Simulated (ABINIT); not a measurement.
Runs of ABINIT 10.8.3 (patched build) on CaC2. Symmetry: I4/mmm, No. 139, tetragonal system. Conventional cell: a = 3.869 Å, b = 3.869 Å, c = 6.404 Å, α = 90.00°, β = 90.00°, γ = 90.00°. Around Ca (site symmetry 4/mmm) lie 10 C at 2.58 to 2.81 Å. C (site symmetry 4mm) has 1 C at 1.25 Å as nearest neighbours. The cell comes from a database or a generator and needn't be the stable form of this composition.

| task | level | potentials or basis | cell | k mesh | cutoff (eV) | fine-grid cutoff | cell freedom (optcell) | cutoff smearing ecutsm (Ha) | optimiser (ionmov) | force stop (Ha/bohr) | gap on the mesh (eV) | pressure (GPa) | relaxed volume (Å³/atom) | largest force (eV/Å) |
| --- | --- | --- | --- | --- | --- | --- | --- | --- | --- | --- | --- | --- | --- | --- |
| band structure | TB-mBJ | JTH PAW LDA v2.0 | as given | 10 × 10 × 10 | 626 | 1224.51 eV | - | - | - | - | 2.49 | - | - | - |
| band structure | LDA | JTH PAW LDA v2.0 | as given | 10 × 10 × 10 | 517 | 1034.03 eV | - | - | - | - | 1.17 | -4.5 | - | 0.18 |
| single point | PBEsol | PseudoDojo NC SR PBEsol v0.4.1 standard | as given | 10 × 10 × 10 | 1116 | - | - | - | - | - | 1.21 | -1.2 | - | 0.76 |
| relaxation of cell and atoms | PBEsol | PseudoDojo NC SR PBEsol v0.4.1 standard | relaxed | 8 × 8 × 8 | 1116 | - | 2 | 0.5 | 2 | 5e-05 | 1.04 | 0.0 | (b) | - |
| relaxation of cell and atoms | LDA | JTH PAW LDA v2.0 | relaxed | 10 × 10 × 10 | 517 | 1034.03 eV | 2 | 0.5 | 2 | 5e-05 | (a) | 0.0 | 14.78 | - |

Alike in all rows: no spin polarisation; smearing fermi-dirac 0.05 eV.

Fill in the values left out.

(a) 0.85; (b) 15.42.

Caveats: the atomic spheres overlap (some runs); the constant c of TB-mBJ comes from the pseudo density here, which moves gaps by up to 0.3 eV between sets of potentials (some runs); the PAW data sets were made with another functional, which shifts forces and pressure a little (some runs).

A k mesh can miss the band edges.

Not every run made on this cell is shown here.

Wall times with 3 atoms in the input: LDA band structure, 14 s; PBEsol single point, 26 s; LDA cell relaxation, 2.4 min; TB-mBJ band structure, 4.7 min; PBEsol cell relaxation, 5.3 min. They ran on 4 MPI ranks of various AMD EPYC, Arm Neoverse and Intel Xeon processors. Launch command: `mpirun --bind-to none -np 4 abinit run.abi > log 2>&1`. This isn't a like-for-like benchmark. The hosts were shared with other jobs, which can slow a run.
